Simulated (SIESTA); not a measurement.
FeO2 under changes of volume

One of the cells (12.715 Å³/atom); the others are scaled copies at fixed shape and fractional positions:

```
Fe O
1.0
     1.49585    0.86363    4.92114
    -1.49585    0.86363    4.92114
     0.00000   -1.72726    4.92114
Fe O
1 2
Direct
  0.50000 0.50000 0.50000
  0.23208 0.23208 0.23208
  0.76792 0.76792 0.76792
```

The cell comes from a database or a generator and needn't be the stable form of this composition.

- Program: SIESTA 5.4.2
- Functional: LDA
- Potentials or basis: PseudoDojo 0.4 standard (LDA files)
- Basis: DZP (energy shift 0.003 Ry; two zetas on semicore shells)
- Grid cutoff: 800 Ry
- Energy shift: 0.003 Ry
- k mesh: 8 × 8 × 8
- Occupations: fermi-dirac, width 0.05 eV
- Spin: collinear spin, ferromagnetic start
- Starting moments: [3.0, 0.0, 0.0] μB

```tsv
volume (Å³/atom)	energy over the lowest point (meV/atom)	pressure (GPa)	largest force (eV/Å)
11.952	0.00	-21.9	1.167
12.206	36.71	-24.1	1.385
12.461	76.78	-26.1	1.584
12.715	119.85	-27.9	1.767
12.969	165.50	-29.4	1.933
13.224	?	?	?
13.478	262.85	-31.7	2.214
```

Q: What does the run at 13.224 Å³/atom give?

A: Energy over the lowest point 213.25 meV/atom; pressure -30.6 GPa; largest force 2.081 eV/Å.

Worked out: A Birch-Murnaghan fit of order 3 (a polynomial in V^(-2/3)) to the other rows has no minimum within the range. It gives 213.34 meV/atom at 13.224 Å³/atom, against the run's 213.25, and -dE/dV = -30.7 GPa, against -30.6.

Energies are extrapolated to zero smearing.

Caveats: short orbitals over semicore shells can move pressures by several GPa; the basis of atomic orbitals isn't converged, which shifts pressures, moduli and gaps; a cell with one magnetic atom can't hold antiferromagnetic order, which such compounds often take; forces of over 1 eV/Å show positions far from the minimum, so gaps and moduli don't describe the material at rest; the cell as given lies far from equilibrium (some runs).

Run times: 6 of the runs behind this (LDA single point; inputs of 3 atoms) needed 2.7 to 3.3 min of wall time each (median 3.1 min), on one thread of Arm Neoverse V2. Launch command of the longest: `siesta < FeO2.fdf > FeO2.out 2>&1`. The hosts were shared, so the times are rough.
